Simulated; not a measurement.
TiRh under changes of volume

One of the cells (14.955 Å³/atom); the others are scaled copies at fixed shape and fractional positions:

```xyz
2
Lattice="2.9880 0.0000 0.0000 0.0000 2.9880 0.0000 0.0000 0.0000 3.3500" Properties=species:S:1:pos:R:3 pbc="T T T"
Rh    0.0000    0.0000    0.0000
Ti    1.4940    1.4940    1.6750
```

- Program: an electronic-structure code
- Functional: HSE06
- Potentials or basis: built-in PAW
- Cutoff: 420 eV (not typed: the program's choice for these potentials)
- k mesh: 6 × 6 × 6
- Occupations: fermi-dirac, width 0.05 eV
- Spin: no spin polarisation

| volume (Å³/atom) | energy over the lowest point (meV/atom) | pressure (GPa) |
| --- | --- | --- |
| 14.057 | 14.46 | 8.8 |
| 14.356 | 2.70 | 3.8 |
| 14.656 | 0.00 | -0.8 |
| 14.955 | ? | ? |
| 15.254 | 18.17 | -8.5 |
| 15.553 | 37.39 | -11.8 |
| 15.852 | 62.39 | -14.7 |

Problem. What does the run at 14.955 Å³/atom give?

Solution. Energy over the lowest point 5.45 meV/atom; pressure -4.9 GPa.

Worked out: A Birch-Murnaghan fit of order 3 (a polynomial in V^(-2/3)) to the other rows has its minimum at 14.60 Å³/atom with B0 = V·E''(V) = 217 GPa and B' = 4.5 at fixed shape and positions, which overstates the stiffness. It gives 5.46 meV/atom at 14.955 Å³/atom, against the run's 5.45, and -dE/dV = -4.9 GPa, against -4.9.

Energies are extrapolated to zero smearing.

Caveats: the PAW data sets come from PBE, with cores solved anew for the run's functional, which leaves a small shift of forces and pressure; the thresholds are loose for stress.

Time and hardware: 7 timed runs behind this (HSE06 single point; inputs of 2 atoms) took 21 to 25 s of wall time each (median 23 s), on one NVIDIA H100 GPU, with 2 threads of AMD EPYC 7R13 (Zen 3). The hosts were shared with other jobs. The program was a development build.
